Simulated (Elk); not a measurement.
ZnS:

```
Zn S
1.0
     0.00000    2.70200    2.70200
     2.70200    0.00000    2.70200
     2.70200    2.70200    0.00000
Zn S
1 1
Cartesian
  4.0530 4.0530 4.0530
  0.0000 0.0000 0.0000
```

Base run:

```yaml
Program: Elk 11.2.3 (patched build)
Functional: PBEsol
Potentials_or_basis: APW+lo
rgkmax: 8
k_mesh: 9 × 9 × 9
Occupations: fermi-dirac, width 0.05 eV
Spin: no spin polarisation
```

Its results: band gap on the k mesh 1.97 eV, direct.

Q: After a change of settings the same cell gave: band gap on the k mesh 1.86 eV, direct. Which change was it?
A. functional from PBEsol to LDA
B. functional from PBEsol to TB-mBJ
C. functional from PBEsol to BLYP; muffin-tin radii from S 1.98, Zn 2.16 bohr to S 2.02, Zn 2.2 bohr

A: A.

Caveats: some core charge leaks from the spheres.

Runs at the PBE level aren't shown here.

Timing: 4 timed runs behind this (inputs of 2 atoms) needed 37 s to 3 min of wall time each, on 2 threads of Arm Neoverse V1. For example: BLYP band structure, 37 s; TB-mBJ band structure, 3 min. This isn't a like-for-like benchmark. The hosts were shared with other jobs.
